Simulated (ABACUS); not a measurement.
# TiO under changes of volume

One of the cells (10.323 Å³/atom); the others are scaled copies at fixed shape and fractional positions:

```xyz
6
Lattice="4.9891 0.0000 0.0000 -2.4945 4.3207 0.0000 0.0000 0.0000 2.8733" Properties=species:S:1:pos:R:3 pbc="T T T"
Ti    0.0000    0.0000    0.0000
Ti    0.0000    2.8805    1.4367
Ti    2.4945    1.4402    1.4367
O    -0.9839    1.7043    0.0000
O     1.9679    0.0000    0.0000
O     1.5106    2.6164    0.0000
```

The cell comes from a database or a generator and needn't be the stable form of this composition.

| Quantity | Value |
| --- | --- |
| Program | ABACUS 3.10.1 |
| Functional | PBE |
| Potentials or basis | PseudoDojo NC SR 0.4.1 PBE standard |
| Cutoff | 1143 eV |
| Density cutoff | 4572 eV |
| Basis | plane waves |
| k mesh | 6 × 6 × 9 |
| Occupations | fermi-dirac, width 0.05 eV |
| Spin | no spin polarisation |

| volume (Å³/atom) | energy over the lowest point (meV/atom) | pressure (GPa) | largest force (eV/Å) |
| --- | --- | --- | --- |
| 9.704 | 37.59 | 18.2 | 0.186 |
| 9.910 | 18.00 | 12.2 | 0.113 |
| 10.117 | 5.72 | 6.9 | 0.046 |
| 10.323 | 0.00 | 2.0 | 0.019 |
| 10.529 | 0.19 | -2.3 | 0.078 |
| 10.736 | 5.71 | -6.2 | 0.129 |
| 10.942 | ? | ? | ? |

**Question.** What does the run at 10.942 Å³/atom give?

**Answer.** Energy over the lowest point 15.99 meV/atom; pressure -9.7 GPa; largest force 0.184 eV/Å.

Worked out: A Birch-Murnaghan fit of order 3 (a polynomial in V^(-2/3)) to the other rows has its minimum at 10.42 Å³/atom with B0 = V·E''(V) = 220 GPa and B' = 4.4 at fixed shape and positions, which overstates the stiffness. It gives 15.96 meV/atom at 10.942 Å³/atom, against the run's 15.99, and -dE/dV = -9.7 GPa, against -9.7.

Energies are extrapolated to zero smearing.

Caveats: there are fewer bands than atomic start orbitals, so a level may be missed at k points of high symmetry.

Timing: 7 timed runs behind this (PBE equation of state; inputs of 6 atoms) took 55 to 71 s of wall time each (median 65 s), on 4 MPI ranks of Intel Xeon Platinum 8488C (Sapphire Rapids). Launch command: `OMP_NUM_THREADS=1 mpirun -np 4 abacus > log`. The hosts were shared, so the times are rough.
